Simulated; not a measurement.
## B2W: the effect of functional

B2W:

```xyz
3
Lattice="3.0200 0.0000 0.0000 -1.5100 2.6154 0.0000 0.0000 0.0000 3.0500" Properties=species:S:1:pos:R:3 pbc="T T T"
W     0.0000    0.0000    0.0000
B     1.5100    0.8718    1.5250
B     0.0000    1.7436    1.5250
```

Alike in all runs:

* Program: an electronic-structure code
* Task: band structure
* Potentials or basis: all-electron LAPW, scalar-relativistic
* Basis error allowed: 0.002 eV/atom
* k mesh: 10 × 10 × 9
* Occupations: fermi-dirac, width 0.05 eV
* Spin: no spin polarisation

| functional | cutoff | pressure (GPa) |
| --- | --- | --- |
| PBEsol | 285 eV (chosen from the basis error) | 29.6 |
| LDA | 288 eV (chosen from the basis error) | ? |
| r2SCAN | 285 eV (chosen from the basis error) | 32.5 |

Q: What does the run with functional LDA give?

A: Pressure 22.1 GPa.

Caveats: the pressure on the cell as given is tens of GPa (some runs).

Wall times with 3 atoms in the input: LDA band structure, 17 s; PBEsol band structure, 18 s; r2SCAN band structure, 18 s. They ran on 2 threads of Arm Neoverse V1. The times give a sense of scale, and aren't a controlled comparison. The hosts were shared with other jobs. The program was a development build.
